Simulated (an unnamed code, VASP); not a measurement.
# Cross-check of Si31C31N between VASP and the unnamed code

Wanted: the spread between two codes on one cell, functional and k mesh. Of the first pair: The structure shown is the start of the unnamed-code relaxation below; VASP solves that cell, so the two are compared at the walk's first step.

Main program and level: unnamed code; plane waves, with VASP 6.6.1 beside it; LDA.

## 1. The starting structure

The cell holds 63 atoms: 31 Si, 31 C and 1 N. Cell: a = 8.658 Å, b = 8.658 Å, c = 8.658 Å, α = 90.0°, β = 90.0°, γ = 90.0°. It derives from SiC (SiC (F-43m)). Nearest the centre at fractional (0.438, 0.438, 0.562): N63 at 0.94 Å, Si15 at 2.35 Å, Si8 at 2.35 Å, C41 at 2.35 Å, C48 at 2.35 Å, Si22 at 2.37 Å, C59 at 2.38 Å, C34 at 3.19 Å. The cell carries charge −1.

## 2. The unnamed code: relaxation, LDA

The unnamed code runs on its default PAW (the set named soft_2) files.

The two programs are compared at the cell with which this relaxation starts, whose forces are those of its first step.

The input, input.yaml:

```yaml
relax:
  f_tol: 0.02
  max_steps: 80
  random_displacement: { amplitude: 0.02, seed: 241 }
crystal:
  lattice:
    - [8.65794568, 0.0, 0.0]
    - [0.0, 0.0, -8.65794568]
    - [0.0, 8.65794568, 0.0]
  atoms:
    - { symbol: Si, position: [0.0, 0.0, 0.0] }
    - { symbol: Si, position: [0.0, 0.25, 0.25] }
    - { symbol: Si, position: [0.25, 0.0, 0.25] }
    - { symbol: Si, position: [0.25, 0.25, 0.0] }
    - { symbol: C, position: [0.125, 0.125, 0.125] }
    - { symbol: C, position: [0.125, 0.375, 0.375] }
    - { symbol: C, position: [0.375, 0.125, 0.375] }
    - { symbol: C, position: [0.375, 0.375, 0.125] }
    - { symbol: Si, position: [0.0, 0.0, 0.5] }
    - { symbol: Si, position: [0.0, 0.25, 0.75] }
    - { symbol: Si, position: [0.25, 0.0, 0.75] }
    - { symbol: Si, position: [0.25, 0.25, 0.5] }
    - { symbol: C, position: [0.125, 0.125, 0.625] }
    - { symbol: C, position: [0.125, 0.375, 0.875] }
    - { symbol: C, position: [0.375, 0.125, 0.875] }
    - { symbol: "N", position: [0.375, 0.375, 0.625] }
    - { symbol: Si, position: [0.0, 0.5, 0.0] }
    - { symbol: Si, position: [0.0, 0.75, 0.25] }
    - { symbol: Si, position: [0.25, 0.5, 0.25] }
    - { symbol: Si, position: [0.25, 0.75, 0.0] }
    - { symbol: C, position: [0.125, 0.625, 0.125] }
    - { symbol: C, position: [0.125, 0.875, 0.375] }
    - { symbol: C, position: [0.375, 0.625, 0.375] }
    - { symbol: C, position: [0.375, 0.875, 0.125] }
    - { symbol: Si, position: [0.0, 0.5, 0.5] }
    - { symbol: Si, position: [0.0, 0.75, 0.75] }
    - { symbol: Si, position: [0.25, 0.5, 0.75] }
    - { symbol: Si, position: [0.25, 0.75, 0.5] }
    - { symbol: C, position: [0.125, 0.625, 0.625] }
    - { symbol: C, position: [0.125, 0.875, 0.875] }
    - { symbol: C, position: [0.375, 0.625, 0.875] }
    - { symbol: C, position: [0.375, 0.875, 0.625] }
    - { symbol: Si, position: [0.5, 0.0, 0.0] }
    - { symbol: Si, position: [0.5, 0.25, 0.25] }
    - { symbol: Si, position: [0.75, 0.0, 0.25] }
    - { symbol: Si, position: [0.75, 0.25, 0.0] }
    - { symbol: C, position: [0.625, 0.125, 0.125] }
    - { symbol: C, position: [0.625, 0.375, 0.375] }
    - { symbol: C, position: [0.875, 0.125, 0.375] }
    - { symbol: C, position: [0.875, 0.375, 0.125] }
    - { symbol: Si, position: [0.5, 0.0, 0.5] }
    - { symbol: Si, position: [0.5, 0.25, 0.75] }
    - { symbol: Si, position: [0.75, 0.0, 0.75] }
    - { symbol: Si, position: [0.75, 0.25, 0.5] }
    - { symbol: C, position: [0.625, 0.125, 0.625] }
    - { symbol: C, position: [0.625, 0.375, 0.875] }
    - { symbol: C, position: [0.875, 0.125, 0.875] }
    - { symbol: C, position: [0.875, 0.375, 0.625] }
    - { symbol: Si, position: [0.5, 0.5, 0.0] }
    - { symbol: Si, position: [0.5, 0.75, 0.25] }
    - { symbol: Si, position: [0.75, 0.5, 0.25] }
    - { symbol: Si, position: [0.75, 0.75, 0.0] }
    - { symbol: C, position: [0.625, 0.625, 0.125] }
    - { symbol: C, position: [0.625, 0.875, 0.375] }
    - { symbol: C, position: [0.875, 0.625, 0.375] }
    - { symbol: C, position: [0.875, 0.875, 0.125] }
    - { symbol: Si, position: [0.5, 0.75, 0.75] }
    - { symbol: Si, position: [0.75, 0.5, 0.75] }
    - { symbol: Si, position: [0.75, 0.75, 0.5] }
    - { symbol: C, position: [0.625, 0.625, 0.625] }
    - { symbol: C, position: [0.625, 0.875, 0.875] }
    - { symbol: C, position: [0.875, 0.625, 0.875] }
    - { symbol: C, position: [0.875, 0.875, 0.625] }
total_charge: -1
basis:
  ecutwfc: 420
  xc_grid: 2
hamiltonian:
  xc: lda
kpoints:
  mp_grid: { grid: [1, 1, 1], shift: [0.25, 0.25, 0.25] }
magnetization:
  spin_polarized: true
  initial_magnetization: 2
  spin_locking: { lock_magnetization: hard }
scf:
  occupations: { method: fermi_dirac, width: 0.01 }
  max_iter: 120
output:
  forces: true
checkpoint:
  write: "../relax.run"
  compress: false
  write_wavefunctions: true
  write_every: 100000
```

Run with:

```console
$ dft run input.yaml --threads 2 --pin off --max-ram 3768MiB --backend cpu --events-out ev --progress --plain --runs-dir out
```

Numbers of over 12 decimals in the logs are rounded to 6 here.

Log:

```text
Engine: dft, aarch64-unknown-linux-gnu
Pseudopotentials: kind: paw
Pseudopotential: Si, paw, valence charge 4, recommended cutoff 420 eV (normal), Si.paw
Pseudopotential: C, paw, valence charge 4, recommended cutoff 420 eV (normal), C.paw
Pseudopotential: N, paw, valence charge 5, recommended cutoff 420 eV (normal), N.paw
Functional definition: SPW92
  exchange = slater_x
  correlation = pw_c
Crystal: 63 atoms, lattice volume = 649.000 Å³
Basis set: ecut = 420 eV, 12797 PW (Γ), exchange–correlation on 120×120×120 points (8 copies of the dense FFT grid, shifted against one another)
Bands: 191, of which v1, the nominal top of the filled ones, is band 127 counted from 1 (126 counted from 0)
Symmetry: 1 space group operations
k-points: 1
Non-local potential: Si, projectors of the file, l = 0: 2, l = 1: 2, l = 2: 2
Non-local potential: C, projectors of the file, l = 0: 2, l = 1: 2, l = 2: 1
Non-local potential: N, projectors of the file, l = 0: 2, l = 1: 2, l = 2: 1
PAW form: soft (Blöchl's): semilocal exchange-correlation on the pseudo side does not see the compensation charge
PAW frozen core: Si, regenerated for the run's functional, and the local potential with it (the file was generated under x = pbe(κ = 0.804, μ = 0.219515), c = pbe(β = 0.066725))
PAW frozen core: C, regenerated for the run's functional, and the local potential with it (the file was generated under x = pbe(κ = 0.804, μ = 0.219515), c = pbe(β = 0.066725))
PAW frozen core: N, regenerated for the run's functional, and the local potential with it (the file was generated under x = pbe(κ = 0.804, μ = 0.219515), c = pbe(β = 0.066725))
PAW one-centre angular grid: Si, 110 points (default); XC on 64 Gauss nodes
PAW one-centre angular grid: C, 110 points (default); XC on 64 Gauss nodes
PAW one-centre angular grid: N, 110 points (default); XC on 64 Gauss nodes
Initial density: superposition of atomic densities (chi_scale 0.1, normalization cell, long waves kept (reshape's long-wave potential 0.29 eV rms))
Starting moments: Σ|m| = 2 μB on 63 of 63 sites
Initial wavefunctions: pseudopotential atomic-orbital guess
Functional: x = slater, c = lda
SCF iter   1: F=—  HF=-26833.556449 eV  |F-HF|=—  |Δ(HF+E_count)|=         —  Δρ=7.80e-2 (↑7.64e-2 ↓7.80e-2)  dr2=1.93e2  dr2_m=6.62e-1  M=2.000 μB ∫|m|=2.030 μB  β_m=0.30  ethr=3.10e-3  ⟨swp⟩=6.0  Hψ=1678  notcnv=0  defer=54
preconditioner: auto → Resta (q_TF=auto, 2.333 Å⁻¹)  ε∞=4.3  [insulator: Δε(μ)=0.249 eV  Ē_g=12.800 eV  σ=0.010 eV  W_gap=1.00  n_scr=146 (ndim 8)  ℏωp=23.2 eV  f_vac=0.000  D(μ)=0.00/eV (n_scr^D=0)  ε∞_Penn≈4.3]
spin=Collinear: Resta preconditioning applied to the charge; magnetization (m = ρ↑ − ρ↓) channel mixes plain (no charge-response kernel on spin).
SCF iter   2: F=—  HF=-26793.137845 eV  |F-HF|=—  |Δ(HF+E_count)|=    4.04e1  Δρ=4.32e-2 (↑4.19e-2 ↓4.32e-2)  dr2=5.40e1  dr2_m=3.48e-1  M=2.000 μB ∫|m|=2.042 μB  β_m=0.45  ethr=3.10e-3  ⟨swp⟩=3.0  Hψ=714  notcnv=0  defer=117
SCF iter   3: F=—  HF=-26777.969898 eV  |F-HF|=—  |Δ(HF+E_count)|=    1.52e1  Δρ=2.23e-2 (↑1.53e-2 ↓2.23e-2)  dr2=1.10e1  dr2_m=2.30e-1  M=2.000 μB ∫|m|=2.168 μB  β_m=0.42  ethr=3.10e-3  ⟨swp⟩=3.0  Hψ=544  notcnv=0  defer=117
SCF iter   4: F=—  HF=-26776.475186 eV  |F-HF|=—  |Δ(HF+E_count)|=    1.49e0  Δρ=8.77e-3 (↑8.45e-3 ↓8.77e-3)  dr2=1.17e0  dr2_m=2.14e-2  M=2.000 μB ∫|m|=2.076 μB  β_m=0.62  ethr=3.10e-3  ⟨swp⟩=2.0  Hψ=520  notcnv=0  defer=117
SCF iter   5: F=—  HF=-26776.196521 eV  |F-HF|=—  |Δ(HF+E_count)|=   2.79e-1  Δρ=2.99e-3 (↑1.93e-3 ↓2.99e-3)  dr2=2.04e-1  dr2_m=3.76e-3  M=2.000 μB ∫|m|=2.097 μB  β_m=0.54  ethr=4.59e-4  ⟨swp⟩=2.5  Hψ=500  notcnv=0  defer=117
SCF iter   6: F=—  HF=-26776.165365 eV  |F-HF|=—  |Δ(HF+E_count)|=   3.12e-2  Δρ=1.24e-3 (↑6.23e-4 ↓1.24e-3)  dr2=2.10e-2  dr2_m=1.50e-3  M=2.000 μB ∫|m|=2.103 μB  β_m=0.64  ethr=8.03e-5  ⟨swp⟩=2.0  Hψ=528  notcnv=0  defer=117
SCF iter   7: F=—  HF=-26776.163620 eV  |F-HF|=—  |Δ(HF+E_count)|=   1.75e-3  Δρ=4.99e-4 (↑2.73e-4 ↓4.99e-4)  dr2=2.44e-3  dr2_m=4.27e-4  M=2.000 μB ∫|m|=2.104 μB  β_m=0.76  ethr=8.28e-6  ⟨swp⟩=2.0  Hψ=495  notcnv=0  defer=117
SCF iter   8: F=—  HF=-26776.163234 eV  |F-HF|=—  |Δ(HF+E_count)|=   3.86e-4  Δρ=1.78e-4 (↑9.70e-5 ↓1.78e-4)  dr2=4.73e-4  dr2_m=5.37e-5  M=2.000 μB ∫|m|=2.105 μB  β_m=0.77  ethr=9.60e-7  ⟨swp⟩=2.5  Hψ=552  notcnv=0  defer=117
SCF iter   9: F=—  HF=-26776.163200 eV  |F-HF|=—  |Δ(HF+E_count)|=   3.41e-5  Δρ=6.67e-5 (↑2.64e-5 ↓6.67e-5)  dr2=6.62e-5  dr2_m=6.79e-6  M=2.000 μB ∫|m|=2.105 μB  β_m=0.75  ethr=1.86e-7  ⟨swp⟩=2.0  Hψ=489  notcnv=0  defer=117
SCF iter  10: F=—  HF=-26776.163192 eV  |F-HF|=—  |Δ(HF+E_count)|=   7.14e-6  Δρ=2.86e-5 (↑1.51e-5 ↓2.86e-5)  dr2=1.45e-5  dr2_m=1.50e-6  M=2.000 μB ∫|m|=2.105 μB  β_m=0.68  ethr=2.61e-8  ⟨swp⟩=2.0  Hψ=489  notcnv=0  defer=117
[...]
k-point 0 ↓: bands = [... 123 lower, 8.8524, 8.8628, 9.4761, 10.1342, 10.4782, 11.4506, 11.4997, 11.5410, ... 60 higher]
--- Relaxed structure (6 steps of the walk, 6 accepted, 0 SCFs on fresh bases) ---
  F+E_penalty+E_count = -26777.60745806 eV   max|allowed force component| = 7.593e-3 eV/Å
  atoms:
    - { symbol: Si, position: [-5.288285277932428e-5, -0.000225259, -0.000161489] }
    - { symbol: Si, position: [0.000371886, 0.250508, 0.250943] }
    - { symbol: Si, position: [0.250681, 0.000196693, 0.250942] }
    - { symbol: Si, position: [0.250096, 0.249912, 0.000425503] }
    - { symbol: C, position: [0.125230, 0.125058, 0.125686] }
    - { symbol: C, position: [0.127651, 0.375216, 0.377549] }
    - { symbol: C, position: [0.375385, 0.127487, 0.377550] }
    - { symbol: C, position: [0.375344, 0.375171, 0.124908] }
    - { symbol: Si, position: [-0.000108111, -0.000272897, 0.500381] }
    - { symbol: Si, position: [-0.000306369, 0.249611, 0.750070] }
    - { symbol: Si, position: [0.249782, -0.000490004, 0.750059] }
    - { symbol: Si, position: [0.251306, 0.251135, 0.504782] }
    - { symbol: C, position: [0.124158, 0.123987, 0.625366] }
    - { symbol: C, position: [0.124641, 0.374765, 0.875807] }
    - { symbol: C, position: [0.374931, 0.124461, 0.875810] }
    - { symbol: N, position: [0.358696, 0.358537, 0.640313] }
    - { symbol: Si, position: [9.029559643842537e-5, 0.500124, -0.000638256] }
    - { symbol: Si, position: [0.00136201, 0.749882, 0.249421] }
    - { symbol: Si, position: [0.252932, 0.500602, 0.251878] }
    - { symbol: Si, position: [0.250449, 0.748460, -0.00061948] }
    - { symbol: C, position: [0.125399, 0.624104, 0.124397] }
    - { symbol: C, position: [0.125261, 0.875685, 0.375667] }
    - { symbol: C, position: [0.368051, 0.635495, 0.365711] }
    - { symbol: C, position: [0.375780, 0.875880, 0.124007] }
    - { symbol: Si, position: [0.000211525, 0.499959, 0.499686] }
    - { symbol: Si, position: [4.375060325420814e-7, 0.748430, 0.749374] }
    - { symbol: Si, position: [0.251916, 0.494760, 0.747933] }
    - { symbol: Si, position: [0.253272, 0.748014, 0.500257] }
    - { symbol: C, position: [0.127726, 0.622565, 0.625121] }
    - { symbol: C, position: [0.125006, 0.874221, 0.875024] }
    - { symbol: C, position: [0.375370, 0.622501, 0.872515] }
    - { symbol: C, position: [0.375072, 0.875931, 0.625381] }
    - { symbol: Si, position: [0.500292, -7.741130205607882e-5, -0.000628474] }
    - { symbol: Si, position: [0.500790, 0.252772, 0.251880] }
    - { symbol: Si, position: [0.750063, 0.00119758, 0.249430] }
    - { symbol: Si, position: [0.748626, 0.250287, -0.000619684] }
    - { symbol: C, position: [0.624275, 0.125226, 0.124396] }
    - { symbol: C, position: [0.635675, 0.367888, 0.365715] }
    - { symbol: C, position: [0.875855, 0.125092, 0.375664] }
    - { symbol: C, position: [0.876055, 0.375617, 0.124014] }
    - { symbol: Si, position: [0.500141, 5.029666998113219e-5, 0.499690] }
    - { symbol: Si, position: [0.494918, 0.251749, 0.747941] }
    - { symbol: Si, position: [0.748607, -0.00018234, 0.749372] }
    - { symbol: Si, position: [0.748183, 0.253114, 0.500266] }
    - { symbol: C, position: [0.622730, 0.127561, 0.625129] }
    - { symbol: C, position: [0.622669, 0.375197, 0.872523] }
    - { symbol: C, position: [0.874396, 0.124853, 0.875025] }
    - { symbol: C, position: [0.876108, 0.374903, 0.625379] }
    - { symbol: Si, position: [0.500239, 0.500069, -0.000135371] }
    - { symbol: Si, position: [0.501248, 0.749136, 0.250967] }
    - { symbol: Si, position: [0.749319, 0.501077, 0.250960] }
    - { symbol: Si, position: [0.750081, 0.749910, -0.00176951] }
    - { symbol: C, position: [0.626055, 0.625885, 0.124003] }
    - { symbol: C, position: [0.625979, 0.876724, 0.374193] }
    - { symbol: C, position: [0.876894, 0.625823, 0.374197] }
    - { symbol: C, position: [0.875342, 0.875173, 0.124612] }
    - { symbol: Si, position: [0.500402, 0.747712, 0.746392] }
    - { symbol: Si, position: [0.747878, 0.500229, 0.746396] }
    - { symbol: Si, position: [0.748721, 0.748564, 0.498416] }
    - { symbol: C, position: [0.634863, 0.634687, 0.631378] }
    - { symbol: C, position: [0.624151, 0.875193, 0.874555] }
    - { symbol: C, position: [0.875363, 0.623977, 0.874559] }
    - { symbol: C, position: [0.875517, 0.875361, 0.624395] }
```

Run time: 3.6 min. Hardware: 2 threads of Arm Neoverse N1, shared host; peak memory 1.5 GiB.

In the SCF lines HF is the Harris–Foulkes energy and dr2 the Hartree energy of the density residual, in eV; the loop may stop once dr2 is under the threshold and the program's other checks hold. Hψ counts applications of the Hamiltonian.

## 3. VASP: single point, LDA, start cell, pair 1

The same cell, functional (in two slightly different forms), mesh and smearing now go to VASP, with its own data sets.

Lines of VASP's logs that name or quote its potential files are left out.

The input, INCAR:

```
SYSTEM = Si31C31N
PREC = Accurate
ENCUT = 520
EDIFF = 1E-06
NELM = 200
ISMEAR = -1
SIGMA = 0.01
LREAL = Auto
ALGO = Normal
GGA = PW92
NELECT = 254
NBANDS = 176
ISPIN = 2
MAGMOM = 0 -0 -0 -0 0 -0 -0 0 0.01 -0 0 -0 0 -0 0 0 0.01 0 -0 -0 0 0 -0 0 0 0 0 -0 0 0 0 0 0 0 0 0 0 0 0.02 0.03 0.28 0.02 0 0 0 0 0.02 0.28 0.03 0.02 0 0 0 0 0 0 0 0 0.26 0.02 0.02 0.02 0.01
LORBIT = 11
LWAVE = .FALSE.
LCHARG = .FALSE.
ISIF = 2
ISYM = 0
NUPDOWN = 2
LASPH = .TRUE.
GGA_COMPAT = .FALSE.
NCORE = 2
```

The input, POSCAR:

```
Si31C31N
1.0
    8.6579456786      0.0000000000      0.0000000000
    0.0000000000      0.0000000000     -8.6579456786
    0.0000000000      8.6579456786      0.0000000000
Si C N
31 31 1
Direct
    0.9987330713      0.0012446371      0.9985228598
    0.0013512443      0.2505962824      0.2482238951
    0.2510638298      0.9980750630      0.2507065857
    0.2476922447      0.2499201404      0.0000651425
    0.0011224372      0.0013693780      0.4985164103
    0.9999235384      0.2477527672      0.7505296569
    0.2494733832      0.0000919387      0.7477526702
    0.2509900247      0.2498114542      0.5020785717
    0.0013264116      0.5016088298      0.9990058843
    0.9985001061      0.7512144614      0.2487304818
    0.2504628789      0.4986316801      0.2481973299
    0.2512477071      0.7481577317      0.0006209325
    0.9987691075      0.4987423299      0.5014964474
    0.0021801939      0.7493419618      0.7503874754
    0.2522300418      0.4994208973      0.7501669843
    0.2484215170      0.7510510277      0.4986809990
    0.5000351308      0.9993127700      0.0022051420
    0.5010620488      0.2480973062      0.2492331415
    0.7518360869      0.0009636235      0.2489819271
    0.7498387309      0.2495203920      0.9977461166
    0.4979587722      0.0010661883      0.5001813549
    0.5018894968      0.2489329548      0.7507919593
    0.7518323909      0.9986079839      0.7502025586
    0.7485679907      0.2481937494      0.5001505162
    0.5022631420      0.5004291042      0.0001742908
    0.4999079644      0.7487204518      0.2480789416
    0.7509809187      0.4999710278      0.2479088088
    0.7495310367      0.7516209089      0.9984223740
    0.5006789325      0.7522070756      0.7500634956
    0.7491662850      0.5019490952      0.7490823159
    0.7521532523      0.7499961586      0.4991634460
    0.1234672796      0.1234718996      0.1241927404
    0.1245025136      0.3771291853      0.3742549469
    0.3758411199      0.1270627053      0.3743885813
    0.3772556587      0.3753753050      0.1253277671
    0.1268635818      0.1261682668      0.6242939377
    0.1244592008      0.3758647976      0.8729272833
    0.3734246113      0.1265104958      0.8757567074
    0.1260752886      0.6240322128      0.1268008649
    0.1262406858      0.8743912564      0.3768510593
    0.3771916712      0.6249660371      0.3757290841
    0.3742683450      0.8732653542      0.1263386305
    0.1248522502      0.6261649358      0.6269892653
    0.1243269524      0.8729022196      0.8756945679
    0.3743550861      0.6228015513      0.8747054187
    0.3735255591      0.8745909574      0.6267305434
    0.6234095478      0.1250380910      0.1266748534
    0.6244379672      0.3731591904      0.3762773666
    0.8751360058      0.1269886692      0.3738325603
    0.8757880081      0.3771302248      0.1254212073
    0.6234678757      0.1247379044      0.6232911594
    0.6259894900      0.3731800961      0.8739776479
    0.8760108092      0.1267532785      0.8738862868
    0.8731155496      0.3762278167      0.6255270247
    0.6231877861      0.6254673107      0.1236458439
    0.6237434607      0.8731147411      0.3745494740
    0.8768051085      0.6257129810      0.3737472052
    0.8729651676      0.8740955743      0.1256145557
    0.6268102390      0.6262664610      0.6256745192
    0.6247470475      0.8727559955      0.8745136873
    0.8737563483      0.6233964962      0.8761036719
    0.8740796352      0.8759075515      0.6269145363
    0.3758475880      0.3751887712      0.6271405714
```

The input, KPOINTS:

```
Points of the shifted mesh
1
Reciprocal
 0.2500000000  0.2500000000  0.2500000000 1
```

The projector-augmented-wave data sets are Si, C and N (LDA family, release 64).

Run with:

```console
$ mpirun -np 8 vasp_std
```

Log:

```text
[banner, memory and clock lines left out]
running    8 mpi-ranks, on    1 nodes
[...]
|                                                                             |
|               ----> ADVICE to this user running VASP <----                  |
|                                                                             |
|     You enforced a specific xc type in the INCAR file but a different       |
|     [... a line on the potential file left out ...]
|     I HOPE YOU KNOW WHAT YOU ARE DOING!                                     |
|                                                                             |

 LDA part: xc-table for (Slater(with rela. corr.)+PW92), standard interpolation
 POSCAR, INCAR and KPOINTS ok, starting setup
[...]
entering main loop
       N       E                     dE             d eps       ncg     rms          rms(c)
DAV:   1     0.746646306196E+03    0.74665E+03   -0.11597E+05   704   0.130E+03
DAV:   2    -0.486092345736E+03   -0.12327E+04   -0.11627E+04   856   0.237E+02
DAV:   3    -0.573728678683E+03   -0.87636E+02   -0.86647E+02   864   0.594E+01
DAV:   4    -0.575746580504E+03   -0.20179E+01   -0.20096E+01   856   0.998E+00
DAV:   5    -0.575811864613E+03   -0.65284E-01   -0.65195E-01   864   0.168E+00BRMIX: very serious problems
 the old and the new charge density differ
 old charge density:   253.00000 new  254.00000
    0.518E+01
DAV:   6    -0.513353313852E+03    0.62459E+02   -0.20210E+02   832   0.239E+01    0.237E+01
DAV:   7    -0.511290174582E+03    0.20631E+01   -0.17074E+01   880   0.757E+00    0.976E+00
DAV:   8    -0.510757874276E+03    0.53230E+00   -0.13336E+00   848   0.238E+00    0.380E+00
DAV:   9    -0.510679998592E+03    0.77876E-01   -0.18624E-01   904   0.108E+00    0.113E+00
[...]
DAV:  14    -0.510683004738E+03   -0.48890E-05   -0.13756E-04   824   0.236E-02    0.229E-02
DAV:  15    -0.510683001549E+03    0.31895E-05   -0.23101E-05   904   0.870E-03    0.126E-02
DAV:  16    -0.510683000764E+03    0.78457E-06   -0.56185E-06   744   0.552E-03
   1 F= -.51068300E+03 E0= -.51068300E+03  d E =-.165539E-10  mag=     2.0000
```

From OUTCAR (step 3):

```text
  FREE ENERGIE OF THE ION-ELECTRON SYSTEM (eV)
  ---------------------------------------------------
  free  energy   TOTEN  =      -510.6830007641 eV

  energy  without entropy=     -510.6830007641  energy(sigma->0) =     -510.68300076

 magnetization (x)
# of ion       s       p       d       tot
------------------------------------------
    1       -0.000   0.000   0.000   0.000
    2       -0.000  -0.001   0.000  -0.001
    3       -0.000  -0.001   0.000  -0.001
    4       -0.000  -0.001   0.000  -0.001
    5        0.000   0.005   0.000   0.005
    6       -0.000  -0.001   0.000  -0.001
    7       -0.000  -0.001   0.000  -0.001
    8        0.001   0.000   0.000   0.001
    9        0.003   0.006   0.000   0.009
   10       -0.000  -0.001   0.000  -0.001
   11        0.001   0.001   0.000   0.002
   12       -0.000  -0.000   0.000  -0.000
   13       -0.000   0.000   0.000   0.000
[...]
--------------------------------------------------
tot          0.133   0.872   0.000   1.005
```

The run ends at a pressure of 1.60 GPa, with forces up to 2.8 eV/Å.

(Part 1 of 3 ends here.)

[Lines on the potential files, build, host, timing and source positions are cut from VASP's logs without a mark.]

[Logs are printed without paths, hosts, clocks, repeated set-up lines and the standing remarks that a program may print on its own settings, such as how far it seeks lower states.]

[Hosts, paths, dates, database ids (printed as entryN), source tags and the programs' standing remarks are cut or masked in the printed files.]

[VASP runs that did not converge can be left out without a line of their own.]
